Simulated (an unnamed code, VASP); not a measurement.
This is a calculation of SiC (Moissanite 3C) for VASP 6.6.1. 

The input INCAR:

```
  PREC = Accurate
  ENCUT = 600
  EDIFF = 1E-6
  ISMEAR = -1
  SIGMA = 0.05
  LREAL = F
  LASPH = T
  NELM = 60
  ALGO = Normal
  ISIF = 3
  LWAVE = F
  LCHARG = F
  GGA = RP
  IVDW = 13
  IBRION = 2
  NSW = 40
  EDIFFG = -0.01
```

File KPOINTS:

```
regular mesh
0
Gamma
  10 10 10
```

File POSCAR:

```
SiC
1.0
    0.0000000000      2.1790000000      2.1790000000
    2.1790000000      0.0000000000      2.1790000000
    2.1790000000      2.1790000000      0.0000000000
Si C
1 1
Direct
    0.0000000000      0.0000000000      0.0000000000
    0.7500000000      0.7500000000      0.7500000000
```

Potentials or basis: VASP PAW PBE potentials, release 64 (Si, C).

Command:

```console
$ cat potpaw_PBE.64/Si/POTCAR potpaw_PBE.64/C/POTCAR > POTCAR
$ mpirun -np 1 vasp_std > vasp.out
```

Problem. What does the same run look like in the unnamed code? Potentials or basis there: all-electron LAPW, scalar-relativistic.

Solution. As run (cutoffs and basis follow the program's own potentials, and thresholds, step limits or extra output files can differ):

input.yaml

```yaml
crystal:
  lattice:
    - [0.0, 2.179, 2.179]
    - [2.179, 0.0, 2.179]
    - [2.179, 2.179, 0.0]
  atoms:
    - { symbol: Si, position: [0.0, 0.0, 0.0] }
    - { symbol: C, position: [0.75, 0.75, 0.75] }
kpoints:
  mp_grid: { grid: [10, 10, 10] }
scf:
  occupations: { method: fermi_dirac, width: 0.05 }
hamiltonian:
  xc: rpbe
  dispersion: d4
  pseudopotentials: { kind: all_electron, lapw: { basis_error: 0.001 } }
output:
  forces: true
  stress: true
relax:
  f_tol: 0.005
  max_steps: 60
  cell: {}
```

Potentials or basis: all-electron LAPW, scalar-relativistic.

Run with:

```console
$ dft run input.yaml --threads 1 --pin off --max-ram 3072MiB --backend cpu --events-out ev --progress --plain --runs-dir out
```

Both were run:

|  | VASP | unnamed code |
| --- | --- | --- |
| Relaxed volume | 10.14 Å³/atom | 10.18 Å³/atom |
| Relaxed cell | a = 3.061 Å, b = 3.061 Å, c = 3.061 Å, α = 60.00°, β = 60.00°, γ = 60.00° | a = 3.065 Å, b = 3.065 Å, c = 3.065 Å, α = 60.00°, β = 60.00°, γ = 60.00° |
| Space group after relaxing | F-43m (No. 216) | F-43m (No. 216) |
| Pressure after relaxing | 0.0 GPa | 0.0 GPa |

VASP's potentials were made for PBE.

Where the unnamed code's input types no cutoff or centring, it takes its own default and a Γ-centred mesh.

Pressure is positive in compression.

Run times:

|  | VASP | unnamed code |
| --- | --- | --- |
| wall time | not given | 13 s |
| run on | 1 core | 1 thread |
| processor | Intel Xeon Platinum 8259CL (Skylake/Cascade Lake) | Intel Xeon Platinum 8488C (Sapphire Rapids) |
| launch command | `mpirun -np 1 vasp_std > vasp.out` | `dft run input.yaml --threads 1 --pin off --max-ram 3072MiB --backend cpu --events-out ev --progress --plain --runs-dir out` |

Each run was timed once on a shared host, so it is rough. The unnamed code's time covers its whole relaxation, of 4 steps. The unnamed code was a development build. These times show the scale of the cost.
